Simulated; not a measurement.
The system is ThAs.

```
Th As
1.0
     0.00000    2.98600    2.98600
     2.98600    0.00000    2.98600
     2.98600    2.98600    0.00000
Th As
1 1
Direct
  0.00000 0.00000 0.00000
  0.50000 0.50000 0.50000
```

Program: an electronic-structure code. Alike in all runs: potentials or basis built-in PAW; no spin polarisation; cell as given; cutoff (eV) 420; smearing fermi-dirac 0.05 eV.

Q: Order these runs on this cell by their pressure, lowest first.
A. level PBEsol+U; U Th f U = 8 eV; k mesh 8 × 8 × 8; hubbard projectors ortho-atomic (the default); double counting fll (the default)
B. level BLYP; k mesh 8 × 8 × 8; points for each segment of the path 14
C. level PBEsol+U; U Th f U = 5 eV; k mesh 8 × 8 × 8; hubbard projectors ortho-atomic (the default); double counting fll (the default)
D. level PBEsol+U; U Th f U = 2 eV; k mesh 8 × 8 × 8; hubbard projectors ortho-atomic (the default); double counting fll (the default)
E. level LDA; k mesh 6 × 6 × 6; points for each segment of the path 14

A: E (-3.2 GPa), D (-0.4 GPa), C (1.3 GPa), A (2.9 GPa), B (7.1 GPa).

Caveats: the PAW data sets come from PBE, with cores solved anew for the run's functional, which leaves a small shift of forces and pressure; the magnetic or orbital state may not be the lowest (some runs); U without spin polarisation on a metal has little footing (some runs); the U is typed as a test and isn't derived for this compound (some runs).

Runs at the PBE level aren't shown here.

Run times: 5 timed runs behind this (inputs of 2 atoms) took 2.4 to 4.5 s of wall time each (median 4 s), on 2 threads of AMD EPYC 7R43 (Zen 3). For example: LDA band structure, 2.4 s; BLYP band structure, 3.2 s. Launch command: `dft run input.yaml --threads 2 --pin off --max-ram 5632MiB --backend cpu --events-out ev --progress --plain --runs-dir out`. This isn't a like-for-like benchmark. The hosts were shared with other jobs. The program was a development build.
